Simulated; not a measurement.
**Be₂C: do energies and stresses tell the same story?**

Level of theory: DFT PBE, scalar-relativistic, plane waves, PAW.

Plane waves to 420 eV, a k mesh through Γ of 12×12×12 on the computed 3-atom cell and Gaussian smearing (0.02 eV); no spin polarisation.

Relaxed cell: Fm-3m, a = 4.328 Å, b = 4.328 Å, c = 4.328 Å, α = 90.00°, β = 90.00°, γ = 90.00°, 3 atoms in the primitive cell. Whether it is the stable form of this composition wasn't checked.

Energies at zero smearing and pressures from the stress tensor, at volumes with shape and atoms relaxed:
```tsv
V (Å³/atom)	E − E(first) (meV/atom)	P (GPa)
5.947	0.00	32.21
6.150	-34.41	22.42
6.353	-57.27	13.90
6.555	-70.07	6.48
6.758	-74.08	0.00
6.961	-70.38	-5.67
7.164	-60.03	-10.62
7.434	-37.21	-16.27
```

Question: Check P = −dE/dV between neighbouring volumes, and get the bulk modulus from the pressures alone.

Answer: With 1 eV/Å³ = 160.2 GPa:
```tsv
middle V (Å³/atom)	−ΔE/ΔV (GPa)	mean P (GPa)
6.049	27.192	27.313
6.251	18.063	18.160
6.454	10.120	10.189
6.657	3.164	3.237
6.859	-2.921	-2.837
7.062	-8.183	-8.145
7.299	-13.525	-13.446
```

The two differ by 0.12 GPa at most. The mean of two end pressures misses the average over a step by about ΔV² P″/12, up to 0.11 GPa here; with that taken off 0.02 GPa remains. Around V = 6.758 Å³/atom, the two neighbours give B = −V ΔP/ΔV = 6.758 × 12.15 / 0.405 = 202.5 GPa, against B0 = 201.8 GPa from the Birch–Murnaghan fit of the energies.

Wall-clock times with 3 atoms in the input, where recorded: PBE single point (8 runs), 0.54 to 18 s each on one thread of Intel Xeon 6975P-C (Granite Rapids); PBE cell relaxation, 1.6 s on 4 threads of Arm Neoverse V1. The times give a sense of scale, and aren't a controlled comparison. The hosts were shared with other jobs. The program was a development build.
